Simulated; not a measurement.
**Telling polymorphs of Ba3B2O6 apart by Ba-137**

Method: Kohn–Sham DFT, PBE, plane waves and PAW, scalar-relativistic, 420 eV cutoff. Q(Ba-137) = 236.0 mb, I = 3/2. The cells come from the Materials Project (computed, not necessarily observed phases), with the atoms as given. Forces reach 0.3 eV/Å in them. Spin–orbit coupling is left out, which moves gradients at and beside heavy atoms (Ba) by some per cent and at some sites by far more.

Problem. Rank the structures by their largest Ba-137 |C_Q|, smallest first.
A.
Ba3B2O6
```cif
data_Ba3B2O6
_symmetry_space_group_name_H-M 'R-3c:H'
_symmetry_Int_Tables_number 167
_cell_length_a 9.5748
_cell_length_b 9.5748
_cell_length_c 13.5267
_cell_angle_alpha 90.000
_cell_angle_beta 90.000
_cell_angle_gamma 120.000
loop_
_atom_site_label
_atom_site_type_symbol
_atom_site_symmetry_multiplicity
_atom_site_Wyckoff_symbol
_atom_site_fract_x
_atom_site_fract_y
_atom_site_fract_z
Ba Ba 18 e 0.6816 0.6667 0.4167
B B 12 c 0.0000 0.0000 0.8860
O O 36 f 0.4763 0.6614 0.5531
```
B.
Ba3B2O6
```cif
data_Ba3B2O6
_symmetry_space_group_name_H-M 'Pnnm'
_symmetry_Int_Tables_number 58
_cell_length_a 5.2746
_cell_length_b 7.1544
_cell_length_c 10.3044
_cell_angle_alpha 90.000
_cell_angle_beta 90.000
_cell_angle_gamma 90.000
loop_
_atom_site_label
_atom_site_type_symbol
_atom_site_symmetry_multiplicity
_atom_site_Wyckoff_symbol
_atom_site_fract_x
_atom_site_fract_y
_atom_site_fract_z
Ba1 Ba 2 a 0.5000 0.5000 0.5000
Ba2 Ba 4 f 0.0000 0.5000 0.8108
B B 4 g 0.5285 0.2657 0.0000
O11 O 4 g 0.2720 0.3101 0.0000
O12 O 8 h 0.1583 0.2655 0.3826
```

Solution. A (84.0 MHz), B (149 MHz).

Timing: of two timed runs behind this (inputs of 22 atoms), the shorter took 26 s of wall time and the longer 48 s, on one thread of Arm Neoverse V1. Launch command: `dft run input.yaml --threads 1 --pin off --max-ram 2560MiB --backend cpu --events-out ev --progress --plain --runs-dir out`. The hosts were shared with other jobs. The program was a development build.
